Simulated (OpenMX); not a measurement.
# Nd (P6_3/mmc) in OpenMX: band structure with PBE

Aim: the band structure of Nd with PBE.

Program: OpenMX 3.8.5. These are calculated values, not measurements. Logs are shortened: lines on timing, memory, paths and dates and some standing lists are left out, and cuts for length are marked.

## (1) Starting point

The structure is hexagonal, space group P6_3/mmc (No. 194). Conventional cell: a = 3.657 Å, b = 3.657 Å, c = 5.902 Å, α = 90.00°, β = 90.00°, γ = 120.00°. Nd (site symmetry -6m2) has 12 Nd at 3.63 to 3.66 Å as nearest neighbours.

This isn't the form of Nd at room conditions, which is double hcp.

## (2) Band structure, PBE, non-collinear spin, ferromagnetic start

Input file Nd.dat:

```
System.CurrrentDirectory             ./
System.Name                          Nd
DATA.PATH                            ./DFT_DATA13
level.of.stdout                      1
level.of.fileout                     0
Species.Number                       1
<Definition.of.Atomic.Species
  Nd  Nd8.0-s3p2d2f1         Nd_PBE13
Definition.of.Atomic.Species>

Atoms.Number                         2
Atoms.SpeciesAndCoordinates.Unit     FRAC
<Atoms.SpeciesAndCoordinates
    1  Nd    0.6666666667    0.3333333333    0.7500000000   8.500  5.500    90.00    0.00   90.00    0.00  0  off
    2  Nd    0.3333333333    0.6666666667    0.2500000000   8.500  5.500    90.00    0.00   90.00    0.00  0  off
Atoms.SpeciesAndCoordinates>

Atoms.UnitVectors.Unit               Ang
<Atoms.UnitVectors
     3.6570000000    0.0000000000    0.0000000000
    -1.8285000000    3.1670549016    0.0000000000
     0.0000000000    0.0000000000    5.9020000000
Atoms.UnitVectors>

scf.XcType                           GGA-PBE
scf.SpinPolarization                 nc
scf.ElectronicTemperature            580.226
scf.energycutoff                     400.0
scf.maxIter                          160
scf.EigenvalueSolver                 band
scf.Kgrid                            5 5 3
scf.Mixing.Type                      rmm-diisk
scf.Init.Mixing.Weight               0.01
scf.Min.Mixing.Weight                0.001
scf.Max.Mixing.Weight                0.2
scf.Mixing.History                   40
scf.Mixing.StartPulay                15
scf.criterion                        1.0e-7
MD.Type                              nomd
Band.dispersion                      on
Band.Nkpath                          9
<Band.kpath
   17   0.000000  0.000000  0.000000    0.500000  0.000000  0.000000  G M
   10   0.500000  0.000000  0.000000    0.333333  0.333333  0.000000  M K
   20   0.333333  0.333333  0.000000    0.000000  0.000000  0.000000  K G
    9   0.000000  0.000000  0.000000    0.000000  0.000000  0.500000  G A
   17   0.000000  0.000000  0.500000    0.500000  0.000000  0.500000  A L
   10   0.500000  0.000000  0.500000    0.333333  0.333333  0.500000  L H
   20   0.333333  0.333333  0.500000    0.000000  0.000000  0.500000  H A
    9   0.500000  0.000000  0.500000    0.500000  0.000000  0.000000  L M
    9   0.333333  0.333333  0.000000    0.333333  0.333333  0.500000  K H
Band.kpath>
```

Potentials or basis: OpenMX 2013 PBE set, Nd8.0-s3p2d2f1, grid cutoff 400 Ry.

Launch:

```console
> openmx Nd.dat -nt 1 > Nd.std
```

Nd.out:

```text
Required cutoff energy (Ryd) for 3D-grids = 400.0000
      Used cutoff energy (Ryd) for 3D-grids = 440.8703, 440.8703, 411.3094
  Num. of grids of a-, b-, and c-axes = 40, 40, 72

  Num.Grid1.    40
  Num.Grid2.    40
  Num.Grid3.    72

  Cell_Volume =    461.292363228985 (Bohr^3)
  GridVol     =      0.004004273986 (Bohr^3)
  Cell vectors (bohr) of the grid cell (gtv)
    gtv_a =  0.172768198506,  0.000000000000,  0.000000000000
    gtv_b = -0.086384099253,  0.149621648870,  0.000000000000
    gtv_c =  0.000000000000,  0.000000000000,  0.154905038675
    |gtv_a| =  0.172768198506
    |gtv_b| =  0.172768198504
    |gtv_c| =  0.154905038675

***********************************************************

***********************************************************
                  SCF history at MD= 1
***********************************************************

   SCF=   1  NormRD=  1.000000000000  Uele= -17.256190160506
   SCF=   2  NormRD= 17.043799694427  Uele= -17.368923308567
   SCF=   3  NormRD= 16.966310633249  Uele= -17.377769190786
   SCF=   4  NormRD=  6.849075738371  Uele= -18.565699222485
   SCF=   5  NormRD=  7.371356753498  Uele= -18.779041036443
   SCF=   6  NormRD=  6.937220805779  Uele= -18.748359009282
   SCF=   7  NormRD=  5.738461456408  Uele= -18.672509607705
   SCF=   8  NormRD=  5.012508089658  Uele= -18.643522666790
   SCF=   9  NormRD=  4.346673300891  Uele= -18.598977232721
   SCF=  10  NormRD=  3.916206881718  Uele= -18.573895769987
[... 33 lines left out ...]
   SCF=  44  NormRD=  0.000965648629  Uele= -18.491198601189
   SCF=  45  NormRD=  0.000394688605  Uele= -18.491287641545
   SCF=  46  NormRD=  0.000130643417  Uele= -18.491356802821
   SCF=  47  NormRD=  0.000035009876  Uele= -18.491338160233
   SCF=  48  NormRD=  0.000030122530  Uele= -18.491328089666
   SCF=  49  NormRD=  0.000022491964  Uele= -18.491328737381
   SCF=  50  NormRD=  0.000004644524  Uele= -18.491330824098
   SCF=  51  NormRD=  0.000001807021  Uele= -18.491331519520
   SCF=  52  NormRD=  0.000001568164  Uele= -18.491331827003
   SCF=  53  NormRD=  0.000001228996  Uele= -18.491331820228

***********************************************************
        Total energy (Hartree) at MD = 1
***********************************************************

  Uele.        -18.491331820228

  Ukin.         78.410116745421
  UH0.       -1308.885352081635
  UH1.           0.066258512670
  Una.         -84.912731423656
  Unl.          11.403134605960
  Uxc0.        -32.803050660442
  Uxc1.        -25.818869019915
  Ucore.      1209.659171085908
  Uhub.          0.000000000000
  Ucs.           0.000000000000
  Uzs.           0.000000000000
  Uzo.           0.000000000000
  Uef.           0.000000000000
  UvdW           0.000000000000
  Utot.       -152.881322235689

  Note:
[... 19 lines left out ...]
  (see also PRB 72, 045121(2005) for the energy contributions)

  Chemical potential (Hartree)      -0.182132803102

***********************************************************
           Eigenvalues (Hartree) of SCF KS-eq.
***********************************************************

   Chemical Potential (Hatree) =  -0.18213280310180
   Number of States            =  28.00000000000010
   Eigenvalues

   kloop=0
   k1=  -0.40000 k2=  -0.40000 k3=  -0.33333

    1   -1.54673884534179
    2   -1.54618570975623
    3   -1.47014574483506
    4   -1.46951512609143
    5   -0.88278810703725
    6   -0.87975627643141
[... 79 lines left out ...]
   40   -0.11781102695719
   41   -0.11701061381571
[... 144 lines left out ...]
  f5z^2-3r^2  0    0.101227547  0.002392669   0.103620216   0.098834878    90.0000    0.0000
  f5xz^2-xr^2 0    0.964039002  0.001428307   0.965467308   0.962610695    90.0000    0.0000
  f5yz^2-yr^2 0    0.964691257  0.001423658   0.966114915   0.963267599    90.0000   -0.0000
  fzx^2-zy^2  0    0.221170787  0.003226629   0.224397416   0.217944158    90.0000   -0.0000
  fxyz        0    0.207659936  0.003280610   0.210940546   0.204379326    90.0000    0.0000
  fx^3-3*xy^2 0    0.981705856  0.000971345   0.982677202   0.980734511    90.0000    0.0000
  f3yx^2-y^3  0    0.180445251  0.002650572   0.183095823   0.177794679    90.0000   -0.0000
   sum over m      3.620939637  0.015373790   3.636313426   3.605565847
   sum over m+mul  3.620939637  0.015373790   3.636313426   3.605565847

    2   Nd          Up spin      Down spin     Sum           Diff           Angles(Deg)
            multiple
  s           0    0.982475704  0.961583570   1.944059273   0.020892134    90.0000  180.0000
   sum over m      0.982475704  0.961583570   1.944059273   0.020892134
  s           1    0.447536087  0.362960715   0.810496802   0.084575372    90.0000   -0.0000
   sum over m      0.447536087  0.362960715   0.810496802   0.084575372
  s           2   -0.010351479 -0.011927173  -0.022278652   0.001575694    90.0000  180.0000
   sum over m     -0.010351479 -0.011927173  -0.022278652   0.001575694
   sum over m+mul  1.419660311  1.312617112   2.732277423   0.107043200
  px          0    0.983888967  0.955201826   1.939090793   0.028687141    90.0000  180.0000
  py          0    0.983826400  0.955159440   1.938985840   0.028666959    90.0000  180.0000
  pz          0    0.987209076  0.961091250   1.948300327   0.026117826    90.0000  180.0000
   sum over m      2.954924443  2.871452517   5.826376960   0.083471926
  px          1    0.050525512  0.020125179   0.070650691   0.030400332    90.0000   -0.0000
  py          1    0.050686536  0.020139424   0.070825960   0.030547112    90.0000    0.0000
  pz          1    0.048182406  0.021114759   0.069297164   0.027067647    90.0000   -0.0000
   sum over m      0.149394453  0.061379362   0.210773816   0.088015091
   sum over m+mul  3.104318896  2.932831879   6.037150775   0.171487017
  d3z^2-r^2   0    0.184502482  0.049893013   0.234395496   0.134609469    90.0000    0.0000
  dx^2-y^2    0    0.177240215  0.059280920   0.236521135   0.117959295    90.0000   -0.0000
  dxy         0    0.178006311  0.059676942   0.237683253   0.118329369    90.0000    0.0000
  dxz         0    0.160998211  0.087999504   0.248997714   0.072998707    90.0000   -0.0000
  dyz         0    0.161436795  0.088012965   0.249449760   0.073423830    90.0000    0.0000
   sum over m      0.862184014  0.344863344   1.207047358   0.517320669
  d3z^2-r^2   1    0.051406259  0.016100481   0.067506740   0.035305777    90.0000    0.0000
  dx^2-y^2    1    0.054052504  0.020863072   0.074915577   0.033189432    90.0000   -0.0000
  dxy         1    0.054074888  0.020867823   0.074942711   0.033207064    90.0000    0.0000
  dxz         1    0.051710076  0.033170382   0.084880458   0.018539694    90.0000   -0.0000
  dyz         1    0.051798130  0.033167094   0.084965224   0.018631036    90.0000    0.0000
   sum over m      0.263041857  0.124168853   0.387210710   0.138873004
   sum over m+mul  1.125225871  0.469032198   1.594258068   0.656193673
  f5z^2-3r^2  0    0.101227605  0.002392669   0.103620275   0.098834936    90.0000   -0.0000
  f5xz^2-xr^2 0    0.964039010  0.001428307   0.965467317   0.962610703    90.0000   -0.0000
  f5yz^2-yr^2 0    0.964691272  0.001423658   0.966114931   0.963267614    90.0000    0.0000
  fzx^2-zy^2  0    0.221171149  0.003226629   0.224397778   0.217944520    90.0000    0.0000
  fxyz        0    0.207660038  0.003280610   0.210940648   0.204379428    90.0000   -0.0000
  fx^3-3*xy^2 0    0.981705857  0.000971345   0.982677203   0.980734512    90.0000   -0.0000
  f3yx^2-y^3  0    0.180445339  0.002650572   0.183095911   0.177794767    90.0000    0.0000
   sum over m      3.620940271  0.015373790   3.636314061   3.605566480
   sum over m+mul  3.620940271  0.015373790   3.636314061   3.605566480

***********************************************************
                     Orbital moments
***********************************************************

   Total Orbital Moment (muB)   0.000000000   Angles  (Deg) 93.140275972  249.438818393

          Orbital moment (muB)   theta (Deg)  phi (Deg)
    1   Nd   0.00000            90.01536   60.01374
    2   Nd   0.00000            89.98491  240.01455

  Decomposed Orbital Moments

    1   Nd         Orbital Moment(muB)    Angles (Deg)
            multiple
  s           0    0.000000000           90.0000    0.0000
   sum over m      0.000000000           90.0000    0.0000
  s           1    0.000000000           90.0000    0.0000
   sum over m      0.000000000           90.0000    0.0000
  s           2    0.000000000           90.0000    0.0000
   sum over m      0.000000000           90.0000    0.0000
  px          0    0.000000001          178.0483  270.0000
  py          0    0.000000001            1.1248  180.0000
  pz          0    0.000000000           90.0000  240.0976
   sum over m      0.000000000           89.9902  240.0662
  px          1    0.000000002           42.3101   90.0000
  py          1    0.000000001          152.2813   -0.0000
  pz          1    0.000000001           90.0000   60.0083
   sum over m      0.000000002           89.9964   60.0082
  d3z^2-r^2   0    0.000000001           90.0000   60.0093
  dx^2-y^2    0    0.000000094           90.0000  180.6509
  dxy         0    0.000000093           90.0000   -0.6595
  dxz         0    0.000000093           90.0000   -0.0122
  dyz         0    0.000000094           90.0000  180.6551
   sum over m      0.000000003           89.9997  239.9794
  d3z^2-r^2   1    0.000000001           90.0000   59.9888
  dx^2-y^2    1    0.000000040           90.0004  180.8550
  dxy         1    0.000000040           90.0004   -0.8700
  dxz         1    0.000000040           89.9999    0.3397
  dyz         1    0.000000040           89.9999  180.8654
   sum over m      0.000000001           90.0223  240.0078
  f5z^2-3r^2  0    0.000000001           90.0000  240.0233
  f5xz^2-xr^2 0    0.000000075           90.0000  182.2379
  f5yz^2-yr^2 0    0.000000072           90.0000   -1.6254
  fzx^2-zy^2  0    0.000000078           90.0001   -2.0563
  fxyz        0    0.000000076           90.0001  174.4582
  fx^3-3*xy^2 0    0.000000001           90.0534  239.9991
  f3yx^2-y^3  0    0.000000011           90.0043   60.0063
   sum over m      0.000000008           90.0122   60.0048

    2   Nd         Orbital Moment(muB)    Angles (Deg)
            multiple
  s           0    0.000000000           90.0000    0.0000
   sum over m      0.000000000           90.0000    0.0000
  s           1    0.000000000           90.0000    0.0000
   sum over m      0.000000000           90.0000    0.0000
  s           2    0.000000000           90.0000    0.0000
   sum over m      0.000000000           90.0000    0.0000
  px          0    0.000000001            1.9517   90.0000
  py          0    0.000000001          178.8752    0.0000
  pz          0    0.000000000           90.0000   60.0994
   sum over m      0.000000000           90.0093   60.0675
  px          1    0.000000002          137.6900  270.0000
  py          1    0.000000001           27.7186  180.0000
  pz          1    0.000000001           90.0000  240.0083
   sum over m      0.000000002           90.0036  240.0083
  d3z^2-r^2   0    0.000000001           90.0000  240.0099
  dx^2-y^2    0    0.000000094           90.0000    0.6509
  dxy         0    0.000000093           90.0000  179.3405
  dxz         0    0.000000093           90.0000  179.9878
  dyz         0    0.000000094           90.0000    0.6551
   sum over m      0.000000003           90.0004   59.9793
  d3z^2-r^2   1    0.000000001           90.0000  239.9892
  dx^2-y^2    1    0.000000040           89.9996    0.8550
  dxy         1    0.000000040           89.9996  179.1300
  dxz         1    0.000000040           90.0001  180.3397
  dyz         1    0.000000040           90.0001    0.8654
   sum over m      0.000000001           89.9779   60.0071
  f5z^2-3r^2  0    0.000000001           90.0000   60.0214
  f5xz^2-xr^2 0    0.000000075           90.0000    2.2377
  f5yz^2-yr^2 0    0.000000072           90.0000  178.3746
  fzx^2-zy^2  0    0.000000078           89.9999  177.9437
  fxyz        0    0.000000076           89.9999   -5.5419
  fx^3-3*xy^2 0    0.000000001           89.9475   59.9996
  f3yx^2-y^3  0    0.000000011           89.9958  240.0063
   sum over m      0.000000008           89.9879  240.0054

***********************************************************
       xyz-coordinates (Ang) and forces (Hartree/Bohr)
***********************************************************

<coordinates.forces
  2
    1    Nd     1.82850   1.05568   4.42650   0.000036768267 -0.000849440104 -0.000000000515
    2    Nd    -0.00000   2.11137   1.47550  -0.000036770182  0.000849441381 -0.000000000185
coordinates.forces>

***********************************************************
       Fractional coordinates of the final structure
***********************************************************

     1     Nd     0.66666666670000   0.33333333330000   0.75000000000000
     2     Nd     0.33333333330000   0.66666666670000   0.25000000000000
```

Run time: 16 min. Hardware: 1 thread of Arm Neoverse V2, shared host; peak memory 1.6 GiB.

Results:

| Property | Result |
| --- | --- |
| Free energy | -4160.1790 eV |
| Largest force | 0.044 eV/Å |
| Band gap along the path | none (metal or under the smearing width) |
| Net moment | 8.66 μB per cell |

Forces in eV/Å, atoms in the order of the input:
```
Nd   0.002 -0.044  0.000
Nd  -0.002  0.044  0.000
```

Levels at the corners of the path, in eV from the Fermi level:
| point | band 25 | band 26 | band 27 | band 28 | band 29 | band 30 | band 31 | band 32 |
| --- | --- | --- | --- | --- | --- | --- | --- | --- |
| Γ | -0.24 | -0.22 | -0.05 | 0.07 | 0.10 | 0.12 | 0.15 | 0.18 |
| M | -0.40 | -0.29 | -0.28 | -0.17 | -0.02 | 0.10 | 0.26 | 0.32 |
| K | -0.24 | -0.24 | 0.00 | 0.00 | 0.08 | 0.33 | 0.35 | 0.49 |
| Γ | -0.24 | -0.22 | -0.05 | 0.07 | 0.10 | 0.12 | 0.15 | 0.18 |
| A | -0.23 | -0.23 | -0.09 | -0.09 | 0.19 | 0.19 | 0.22 | 0.22 |
| L | -0.44 | -0.44 | -0.39 | -0.39 | 0.17 | 0.17 | 0.33 | 0.33 |
| H | -0.28 | -0.28 | 0.39 | 0.39 | 0.42 | 0.42 | 0.49 | 0.49 |
| A|L | -0.23 | -0.23 | -0.09 | -0.09 | 0.19 | 0.19 | 0.22 | 0.22 |
| M|K | -0.40 | -0.29 | -0.28 | -0.17 | -0.02 | 0.10 | 0.26 | 0.32 |
| H | -0.28 | -0.28 | 0.39 | 0.39 | 0.42 | 0.42 | 0.49 | 0.49 |

Moments on the atoms (μB; x, y, z):
```
Nd  4.33 0.00 0.00
Nd  4.33 0.00 0.00
```

Caveat: the k mesh is coarse (spacing up to 0.40 Å⁻¹), so the values aren't converged; the magnetic or orbital state may not be the lowest; spin-orbit coupling is left out, which moves the levels of the heavy elements; the basis of atomic orbitals isn't converged, which shifts pressures, moduli and gaps. The state reached can hang on the start; a lower one may exist.
